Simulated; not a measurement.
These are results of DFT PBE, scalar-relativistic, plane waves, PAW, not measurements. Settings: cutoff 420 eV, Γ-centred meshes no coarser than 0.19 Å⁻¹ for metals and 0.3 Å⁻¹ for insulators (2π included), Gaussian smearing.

All energies are static (0 K, no zero-point motion). Only the structures computed here compete, so a lower one can exist. For metals, differences of a few meV/atom aren't resolved. No run is spin-polarised.

23 distinct structures were compared, and only named types are asked about.

Task: Which is lower for In, the fcc or the bcc structure, and by how much?

Result: The fcc structure, by 14 meV/atom. It takes 27.5 Å³/atom against 27.9.

Task: Which is lower for In, the indium (bct) or the bcc structure, and by how much?

Result: The indium (bct) structure, by 12 meV/atom. It takes 27.5 Å³/atom against 27.9.

Task: Which is lower for In, the bcc or the omega structure, and by how much?

Result: The bcc structure, by 9 meV/atom. It takes 27.9 Å³/atom against 28.0.

Cost: 42 of the runs behind this (PBE cell relaxation) took 4 s to 9.6 min of wall time each (median 85 s), on 1 to 4 threads of various AMD EPYC and Arm Neoverse processors (where recorded). Some hosts were shared, and the program was a development build.
